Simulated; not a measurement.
## Notes on Cs$_{2}$NaYCl$_{6}$

```
CELL_PARAMETERS angstrom
0.00000 5.42459 5.42459
5.42459 0.00000 5.42459
5.42459 5.42459 0.00000
ATOMIC_POSITIONS crystal
Cs 0.25000 0.25000 0.25000
Cs 0.75000 0.75000 0.75000
Y 0.00000 0.00000 0.00000
Cl 0.75610 0.24390 0.24390
Cl 0.24390 0.75610 0.24390
Cl 0.24390 0.75610 0.75610
Cl 0.75610 0.24390 0.75610
Cl 0.24390 0.24390 0.75610
Cl 0.75610 0.75610 0.24390
Na 0.50000 0.50000 0.50000
```

Level: r2SCAN, no spin polarisation; 500 eV; 4×4×4 Γ-centred mesh; fermi-dirac occupations (width 0.1 eV); the program, fixed geometry.

Q: Describe some of the short contacts.

A: Y–Cl at 2.65 Å: least valence density 0.31 e/Å³ and ELF 0.16 there. Cl–Na at 2.78 Å: least valence density 0.08 e/Å³ and ELF 0.02 there, a closed-shell (ionic or weak) contact. Cs–Cl at 3.84 Å: least valence density 0.04 e/Å³ and ELF 0.02 there, so no covalent bond. Both are smooth PAW fields, read partly inside the augmentation spheres.

Q: Metal or insulator? Give the gap.

A: The gap is 5.60 eV, direct at the points sampled.

Q: Is the cell too large or too small?

A: The pressure is -0.7 GPa (compression positive), so with the atoms held at these fractions the cell would first shrink.

Q: Give the Bader charges.

A: Bader charges in e: Cs +0.89, Na +0.89, Y +2.19, Cl -0.81. In the mean Y gives up most and Cl takes most.

Origin: a database entry at a rescaled volume.

Time and hardware: the run behind this (10 atoms in its input) took 2.4 min of wall time on one thread (processor not recorded). The program was a development build.
